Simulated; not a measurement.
The system is SnAs.

```
Sn As
1.0
     0.00000    2.84050    2.84050
     2.84050    0.00000    2.84050
     2.84050    2.84050    0.00000
Sn As
1 1
Direct
  0.00000 0.00000 0.00000
  0.50000 0.50000 0.50000
```

Base run:

* Program: an electronic-structure code
* Functional: BLYP
* Potentials or basis: built-in PAW
* Cutoff: 420 eV
* Density cutoff: 1680 eV
* k mesh: 8 × 8 × 8
* Occupations: fermi-dirac, width 0.05 eV
* Spin: no spin polarisation

Its results: band gap on the k mesh none (metal or under the smearing width); pressure 10.2 GPa.

Problem. After a change of settings the same cell gave: band gap on the k mesh none (metal or under the smearing width); pressure -0.3 GPa. Which change was it?
A. functional from BLYP to LDA; occupations from fermi-dirac, width 0.05 eV to gaussian, width 0.02 eV
B. functional from BLYP to PBEsol
C. functional from BLYP to r2SCAN; cutoff from 420 eV to 500 eV; density cutoff from 1680 eV to 2000 eV

Solution. A.

Caveats: the PAW data sets come from PBE, with cores solved anew for the run's functional, which leaves a small shift of forces and pressure; the potentials were made for another functional, which shifts forces and pressure (some runs).

Not every run made on this cell is shown here.

Cost: 8 timed runs behind this (inputs of 2 atoms) took 0.66 s to 2 min of wall time each (median 2.7 s), on 2 threads of various Arm Neoverse and Intel Xeon processors. Of these: LDA single point, 0.66 s; BLYP band structure, 2 s; LDA band structure, 3.1 s; r2SCAN band structure, 4.8 s. This isn't a like-for-like benchmark. The hosts were shared, so the times are rough. The program was a development build.
